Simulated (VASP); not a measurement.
A run of VASP 6.6.1 is set up as follows.

File INCAR:

```
PREC = Accurate
ENCUT = 520
EDIFF = 1E-7
ISMEAR = 0
SIGMA = 0.02
LREAL = F
LASPH = T
NELM = 100
ALGO = Fast
ISIF = 4
LWAVE = F
LCHARG = F
GGA = PS
IVDW = 12
IBRION = 2
NSW = 80
EDIFFG = -0.002
```

Contents of KPOINTS:

```
Automatic mesh
0
Gamma
  12 12 6
```

File POSCAR:

```
VSe2                                    
1.0
    3.1406779870      0.0000000000      0.0000000000
   -1.5703389935      2.7199069220      0.0000000000
    0.0000000000      0.0000000000      5.5655757685
  V               Se            
     1     2
Direct
     0.0000000000000000    0.0000000000000000    0.0000000000000000
     0.3333333300000021    0.6666666699999979    0.2725735871418635
     0.6666666699999979    0.3333333300000021    0.7274264128581365
```

Potentials or basis: VASP PAW PBE potentials, release 64 (V_sv, Se).

Launch:

```sh
$ cat potpaw_PBE.64/V_sv/POTCAR potpaw_PBE.64/Se/POTCAR > POTCAR
$ mpirun -np 1 vasp_std > vasp.out
```

Problem. What does it give for the dispersion energy per atom?

Solution. -0.502 eV.

Problem. Predict the band gap on the k mesh.

Solution. None (metal or under the smearing width).

Step by step:
```tsv
step	energy change (eV)	largest force (eV/Å)	pressure (GPa)	volume (Å³)
1	0.0000	1.1602	13.97	47.54
2	-0.0620	0.0055	9.24	47.54
3	-0.0622	0.0456	9.42	47.54
4	-0.0713	0.0234	9.08	47.54
5	-0.0729	0.0065	8.89	47.54
6	-0.0729	0.0055	8.88	47.54
7	-0.0729	0.0033	8.85	47.54
8	-0.0729	0.0013	8.86	47.54
```

Caveat: the PAW data sets were made with another functional, which shifts forces and pressure a little; the run has no spin polarisation; pairwise dispersion overbinds metals, which lowers pressure and volume.

The PBEsol+D3(BJ) cell relaxation behind this (3 atoms in its input) took 2 min (wall time) on one MPI rank of Intel Xeon 6975P-C (Granite Rapids). The host was shared with other jobs, which can slow a run.
